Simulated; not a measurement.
Crystal: CaAs2Pd2.

```
CELL_PARAMETERS angstrom
-2.15490 2.15490 5.11336
2.15490 -2.15490 5.11336
2.15490 2.15490 -5.11336
ATOMIC_POSITIONS crystal
Pd 0.25000 0.75000 0.50000
Pd 0.75000 0.25000 0.50000
As 0.62025 0.62025 0.00000
As 0.37975 0.37975 0.00000
Ca 0.00000 0.00000 0.00000
```

The cell is a database's computed one.

Base run:

| Quantity | Value |
| --- | --- |
| Program | unnamed code |
| Functional | revPBE |
| Potentials or basis | built-in PAW |
| Cutoff | 420 eV (not typed: the program's choice for these potentials) |
| k mesh | 9 × 9 × 9 |
| Occupations | fermi-dirac, width 0.05 eV |
| Spin | no spin polarisation |

Its results: band gap on the k mesh none (metal or under the smearing width); pressure 4.0 GPa; largest force 0.075 eV/Å.

Q: The run is repeated on the same cell with these changes: functional from revPBE to RPBE. What comes out?

A: Band gap on the k mesh none (metal or under the smearing width); pressure 4.8 GPa; largest force 0.107 eV/Å.

Caveats: the PAW data sets come from PBE, with cores solved anew for the run's functional, which leaves a small shift of forces and pressure.

Wall time of the runs with 5 atoms in the input: RPBE band structure, 7.5 s; revPBE band structure, 9.7 s. They ran on 2 threads of AMD EPYC 9R45 (Zen 5). Each time covers all that its run computed. The hosts were shared, and the program was a development build.
